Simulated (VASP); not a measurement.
# TmH2 (Fm-3m) in VASP: single point with PBE

Aim: the single point of TmH2 with PBE.

Everything below comes from runs of VASP 6.6.1. Logs are shortened: lines on timing, memory, paths and dates and some standing lists are left out, and cuts for length are marked.

## 1. The crystal as given

It takes space group Fm-3m (No. 225, cubic). Conventional cell: a = 5.090 Å, b = 5.090 Å, c = 5.090 Å, α = 90.00°, β = 90.00°, γ = 90.00°. Around Tm (site symmetry m-3m) lie 8 H at 2.20 Å. Around H (site symmetry -43m) lie 4 Tm at 2.20 Å.

## 2. Single point, PBE, non-collinear spin, typed start, spin-orbit coupling

Input file INCAR:

```
PREC = Accurate
ENCUT = 520
EDIFF = 1E-6
ISMEAR = -1
SIGMA = 0.05
LREAL = F
LASPH = T
NELM = 150
ALGO = Normal
ISIF = 2
LWAVE = F
LCHARG = F
LNONCOLLINEAR = T
MAGMOM = 0.808 0.808 0.808 0 0 0 0 0 0
LORBIT = 11
LSORBIT = T
GGA_COMPAT = F
LORBMOM = T
LMAXMIX = 6
GGA = PE
NBANDS = 38
```

Input file KPOINTS:

```
Automatic mesh
0
Gamma
  8 8 8
```

Input file POSCAR:

```
TmH2
1.0
    0.0000000000      2.5450000000      2.5450000000
    2.5450000000      0.0000000000      2.5450000000
    2.5450000000      2.5450000000      0.0000000000
Tm H
1 2
Direct
    0.0000000000      0.0000000000      0.0000000000
    0.2500000000      0.2500000000      0.2500000000
    0.7500000000      0.7500000000      0.7500000000
```

Potentials or basis: VASP PAW PBE potentials, release 64 (Tm, H).

Started as:

```console
cat potpaw_PBE.64/Tm/POTCAR potpaw_PBE.64/H/POTCAR > POTCAR
mpirun -np 1 vasp_ncl > vasp.out
```

OUTCAR:

```text
PREC = Accurate
   ENCUT = 520
   EDIFF = 1E-6
   ISMEAR = -1
   LREAL = F
   LASPH = T
   NELM = 150
   ISIF = 2
   LNONCOLLINEAR = T
   LORBIT = 11
   LSORBIT = T
   GGA = PE

 ion  position               nearest neighbor table
   1  0.000  0.000  0.000-   3 2.20   3 2.20   3 2.20   2 2.20   3 2.20   2 2.20   2 2.20   2 2.20

   2  0.250  0.250  0.250-   1 2.20   1 2.20   1 2.20   1 2.20
   3  0.750  0.750  0.750-   1 2.20   1 2.20   1 2.20   1 2.20

  LATTYP: Found a face centered cubic cell.
 ALAT       =     5.0900000000

  Lattice vectors:

 A1 = (   0.0000000000,   2.5450000000,   2.5450000000)
 A2 = (   2.5450000000,   0.0000000000,   2.5450000000)
 A3 = (   2.5450000000,   2.5450000000,   0.0000000000)

Analysis of symmetry for initial positions (statically):
=====================================================================
 Subroutine PRICEL returns:
 Original cell was already a primitive cell.

 Routine SETGRP: Setting up the symmetry group for a
 face centered cubic supercell.

 Subroutine GETGRP returns: Found 48 space group operations
 (whereof 48 operations were pure point group operations)
 out of a pool of 48 trial point group operations.

The static configuration has the point symmetry O_h .

Analysis of symmetry for dynamics (positions and initial velocities):
=====================================================================
 Subroutine PRICEL returns:
 Original cell was already a primitive cell.

 Routine SETGRP: Setting up the symmetry group for a
 face centered cubic supercell.

 Subroutine GETGRP returns: Found 48 space group operations
 (whereof 48 operations were pure point group operations)
 out of a pool of 48 trial point group operations.

The dynamic configuration has the point symmetry O_h .

Analysis of structural, dynamic, and magnetic symmetry:
=====================================================================
 Subroutine PRICEL returns:
 Original cell was already a primitive cell.

 Routine SETGRP: Setting up the symmetry group for a
 face centered cubic supercell.

 Subroutine GETGRP returns: Found  6 space group operations
 (whereof  6 operations were pure point group operations)
 out of a pool of 48 trial point group operations.

The overall configuration has the point symmetry S_6 .

 Subroutine INISYM returns: Found  6 space group operations
 (whereof  6 operations are pure point group operations),
 and found     1 'primitive' translations

[... 1140 lines left out ...]

  FREE ENERGIE OF THE ION-ELECTRON SYSTEM (eV)
  ---------------------------------------------------
  free  energy   TOTEN  =       -13.8189965956 eV

  energy  without entropy=      -13.7597896956  energy(sigma->0) =      -13.78939315

 orbital moment (x)

 # of ion     p       d       f       tot
 ------------------------------------------------
  1        -0.003   0.002   1.116   1.115
  2        -0.000   0.000   0.000  -0.000
  3        -0.000   0.000   0.000  -0.000
 ------------------------------------------------
           -0.003   0.002   1.116   1.115

 orbital moment (y)

 # of ion     p       d       f       tot
 ------------------------------------------------
  1        -0.003   0.002   1.116   1.115
  2        -0.000   0.000   0.000  -0.000
  3        -0.000   0.000   0.000  -0.000
 ------------------------------------------------
           -0.003   0.002   1.116   1.115

 orbital moment (z)

 # of ion     p       d       f       tot
 ------------------------------------------------
  1        -0.003   0.002   1.116   1.115
  2        -0.000   0.000   0.000  -0.000
  3        -0.000   0.000   0.000  -0.000
 ------------------------------------------------
           -0.003   0.002   1.116   1.115

 Spin-Orbit-Coupling matrix elements

 Ion:    1  E_soc:     -2.1430741
 l=   1
     0.0000000    -0.2355513    -0.2355513
    -0.2355513     0.0000000    -0.2355513
    -0.2355513    -0.2355513     0.0000000
 l=   2
     0.0000000    -0.0004993     0.0000000    -0.0004993    -0.0014375
    -0.0004993     0.0000000    -0.0010781    -0.0004993    -0.0003594
     0.0000000    -0.0010781     0.0000000    -0.0010781     0.0000000
    -0.0004993    -0.0004993    -0.0010781     0.0000000    -0.0003594
    -0.0014375    -0.0003594     0.0000000    -0.0003594     0.0000000
 l=   3
     0.0000000    -0.0247260     0.0000000     0.0000000     0.0000000    -0.0107619    -0.0511139
    -0.0247260     0.0000000    -0.0412135     0.0000000    -0.0412109    -0.0659395    -0.0247287
     0.0000000    -0.0412135     0.0000000    -0.0431261    -0.0026375     0.0001365     0.0000000
     0.0000000     0.0000000    -0.0431261     0.0000000    -0.0431244     0.0000000     0.0000000
[... 29 lines left out ...]
 l=   2
     0.0000000     0.0000000     0.0000000     0.0000000     0.0000000
     0.0000000     0.0000000     0.0000000     0.0000000     0.0000000
     0.0000000     0.0000000     0.0000000     0.0000000     0.0000000
     0.0000000     0.0000000     0.0000000     0.0000000     0.0000000
     0.0000000     0.0000000     0.0000000     0.0000000     0.0000000
 l=   3
     0.0000000     0.0000000     0.0000000     0.0000000     0.0000000     0.0000000     0.0000000
     0.0000000     0.0000000     0.0000000     0.0000000     0.0000000     0.0000000     0.0000000
     0.0000000     0.0000000     0.0000000     0.0000000     0.0000000     0.0000000     0.0000000
     0.0000000     0.0000000     0.0000000     0.0000000     0.0000000     0.0000000     0.0000000
     0.0000000     0.0000000     0.0000000     0.0000000     0.0000000     0.0000000     0.0000000
     0.0000000     0.0000000     0.0000000     0.0000000     0.0000000     0.0000000     0.0000000
     0.0000000     0.0000000     0.0000000     0.0000000     0.0000000     0.0000000     0.0000000

 total charge

# of ion       s       p       d       f       tot
--------------------------------------------------
    1        2.125   6.144   0.507  12.390  21.167
    2        0.570   0.007   0.000   0.000   0.577
    3        0.570   0.007   0.000   0.000   0.577
--------------------------------------------------
tot          3.266   6.157   0.507  12.390  22.321

 magnetization (x)

# of ion       s       p       d       f       tot
--------------------------------------------------
    1        0.000  -0.009  -0.001   0.723   0.714
    2        0.001  -0.000   0.000   0.000   0.001
    3        0.001  -0.000   0.000   0.000   0.001
--------------------------------------------------
tot          0.002  -0.009  -0.001   0.723   0.715

 magnetization (y)

# of ion       s       p       d       f       tot
--------------------------------------------------
    1        0.000  -0.009  -0.001   0.723   0.714
    2        0.001  -0.000   0.000   0.000   0.001
    3        0.001  -0.000   0.000   0.000   0.001
--------------------------------------------------
tot          0.002  -0.009  -0.001   0.723   0.715

 magnetization (z)

# of ion       s       p       d       f       tot
--------------------------------------------------
    1        0.000  -0.009  -0.001   0.723   0.714
    2        0.001  -0.000   0.000   0.000   0.001
    3        0.001  -0.000   0.000   0.000   0.001
--------------------------------------------------
tot          0.002  -0.009  -0.001   0.723   0.715
```

It took 11 min on 1 thread of Intel Xeon Platinum 8559C (Emerald Rapids), shared host; peak memory 0.39 GiB.

What came out:

- Free energy: -13.8190 eV
- Pressure: 5.5 GPa
- Net moment: 1.22 μB per cell
- Valence electrons inside the program's atomic spheres: Tm 21.17; H 0.58

Stress tensor (GPa, compression positive):
```
5.54 0.06 0.06
0.06 5.54 0.06
0.06 0.06 5.54
```

Moments on the atoms (μB; x, y, z):
```
Tm  0.71 0.71 0.71
H   0.00 0.00 0.00
H   0.00 0.00 0.00
```

Caveat: the magnetic or orbital state may not be the lowest.
